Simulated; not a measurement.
A run of the program:

input.yaml

```yaml
crystal:
  lattice:
    - [4.01245, 0.0, 0.0]
    - [0.0, 4.01245, 0.0]
    - [0.0, 0.0, 4.01245]
  atoms:
    - { symbol: Sc, position: [0.0, 0.0, 0.0] }
    - { symbol: F, position: [0.0, 0.0, 0.5] }
    - { symbol: F, position: [0.0, 0.5, 0.0] }
    - { symbol: F, position: [0.5, 0.0, 0.0] }
hamiltonian:
  xc: pbesol
  pseudopotentials: { kind: paw }
kpoints:
  mp_grid: { grid: [7, 7, 7] }
  band_path:
    path:
      - [[0.0, 0.0, 0.0], [0.0, 0.5, 0.0], [0.5, 0.5, 0.0], [0.0, 0.0, 0.0], [0.5, 0.5, 0.5], [0.0, 0.5, 0.0]]
      - [[0.5, 0.5, 0.0], [0.5, 0.5, 0.5]]
    npoints: 14
scf:
  occupations: { method: fermi_dirac, width: 0.05 }
  n_extra_bands: 10
output:
  forces: true
  stress: true
  eigenvalues: true
  fatbands: false
```

Potentials or basis: built-in PAW.

Run with:

```console
$ dft run input.yaml --threads 2 --pin off --max-ram 5632MiB --backend cpu --events-out ev --progress --plain --runs-dir out
```

Hardware: 2 threads of Intel(R) Xeon(R) Processor @ 2.70GHz (shared host).

Q: How long does it take, and how much memory?

A: Run time: 3.4 s on 2 threads of Intel(R) Xeon(R) Processor @ 2.70GHz, with other jobs on the host, peak memory 0.36 GiB. Counts: scf iterations 6, plane waves 1237, k points 20, bands 26.
